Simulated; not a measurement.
Space group R-3:H (No. 148). a = 5.955 Å, b = 5.955 Å, c = 17.616 Å, α = 90.00°, β = 90.00°, γ = 120.00°
```tsv
atom	site	symmetry	x	y	z
Ti	6c	3.	0.3333	0.6667	0.3333
Cl	18f	1	0.6669	0.6754	0.2536
```

Equation of state of this TiCl$_{3}$ structure (not necessarily the ground state), with shape and atoms relaxed at each volume where symmetry leaves them free. It has no gap at any of these volumes. All numbers below come from DFT PBE+D3(BJ), scalar-relativistic, plane waves, PAW.

Cutoff 420 eV; k points 6×6×6 on the computed 8-atom cell (Γ-centred); Gaussian smearing, width 0.10 eV; collinear spin.

```tsv
V (Å³/atom)	E − E(largest V) (meV/atom)	P (GPa)
19.840	18.91	3.92
20.516	5.37	2.55
21.192	-2.98	1.46
21.869	-7.33	0.63
22.545	-8.61	-0.01
23.221	-7.63	-0.47
23.898	-5.03	-0.79
24.799	0.00	-1.03
```

**Question.** Fit a third-order Birch–Murnaghan equation to E(V).

**Answer.** V0 = 22.56 Å³/atom, B0 = 17 GPa, B0' = 9.4. B0' is unusual or poorly fixed by this range.

Cost: 8 runs of about 42 core-minutes in all, on Intel Xeon Processor @ 2.70GHz (shared hosts).